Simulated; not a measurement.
Level of theory: DFT PBE, scalar-relativistic, plane waves, PAW. Settings: cutoff 420 eV, Γ-centred meshes spaced at most about 0.3 Å⁻¹, and about 0.25 Å⁻¹ or finer for metals (2π included), Gaussian smearing. No spin polarisation in the final relaxations.

These are static total energies at zero pressure. Lower structures may exist.

Question: Order these relaxed structures of SnP3 by energy, lowest first, with the energy over the lowest of them.
A.

Space group P4/mmm (No. 123). a = 5.365 Å, b = 5.365 Å, c = 2.666 Å, α = 90.00°, β = 90.00°, γ = 90.00°
```
atom  site  symmetry       x       y       z
  Sn    1b     4/mmm  0.0000  0.0000  0.5000
   P    2e      mmm. 0.0000  0.5000  0.5000
   P    1c     4/mmm  0.5000  0.5000  0.0000
```

B.

Space group R-3m:H (No. 166). a = 7.443 Å, b = 7.443 Å, c = 10.829 Å, α = 90.00°, β = 90.00°, γ = 120.00°
```json
{"atom": "Sn", "site": "6c", "symmetry": "3m", "x": "0.3333", "y": "0.6667", "z": "0.9203"}
{"atom": "P", "site": "18h", "symmetry": ".m", "x": "0.5135", "y": "0.4865", "z": "0.2848"}
```

C.

Space group I4/mmm (No. 139). a = 3.779 Å, b = 3.779 Å, c = 10.425 Å, α = 90.00°, β = 90.00°, γ = 90.00°
| atom | site | symmetry | x | y | z |
| --- | --- | --- | --- | --- | --- |
| Sn | 2a | 4/mmm | 0.0000 | 0.0000 | 0.0000 |
| P | 4e | 4mm | 0.5000 | 0.5000 | 0.2417 |
| P | 2b | 4/mmm | 0.5000 | 0.5000 | 0.0000 |

D.

Space group P-6m2 (No. 187). a = 5.705 Å, b = 5.705 Å, c = 3.182 Å, α = 90.00°, β = 90.00°, γ = 120.00°
```csv
atom,site,symmetry,x,y,z
Sn,1b,-6m2,0.0000,0.0000,0.5000
P,3j,mm2,0.4609,0.5391,0.0000
```

Answer: B (0 meV/atom), C (238 meV/atom), D (416 meV/atom), A (661 meV/atom). Forms: B R-3m; C I4/mmm; D P-6m2; A P4/mmm. Counting P atoms around Sn (those within 1.25 times the shortest such distance or 1.15 times the sum of covalent radii, 1.27 where that leaves under three; a plus sign parts nearer from farther groups; the shortest distance is added where it exceeds 1.18 times the sum of covalent radii): B has Sn 3+3; C has Sn 6; D has Sn 12 from 3.3 Å; A has Sn 4. B holds P–P units of three or more atoms (shortest 2.24 Å); D holds P–P units of three or more atoms (shortest 2.18 Å) (bonds between like non-metal atoms; other contacts aren't counted).

In I4/mmm, P-6m2, P4/mmm an odd number of electrons in the primitive cell allows no gap without spin; a larger cell or a magnetic state could open one. A magnetic state wasn't ruled out in cells without spin, among them I4/mmm, P-6m2, P4/mmm. The R-3m cell at 21.6 Å³/atom was relaxed from a cell as deposited in COD. Cells relaxed within their symmetry can be saddle points. Some structure types and database cells were kept out of the candidates from the start, so a known form may be missing.

Timing: 4 of the runs behind this (PBE cell relaxation; inputs of 4 to 8 atoms) needed 4.3 to 9.8 min of wall time each, on one thread of Intel Xeon at 2.5 GHz (Skylake/Cascade Lake). Launch command: `dft run input.yaml --threads 1 --pin off --max-ram 2560MiB --backend cpu --events-out ev --progress --plain --runs-dir out`. The hosts were shared with other jobs. The program was a development build.
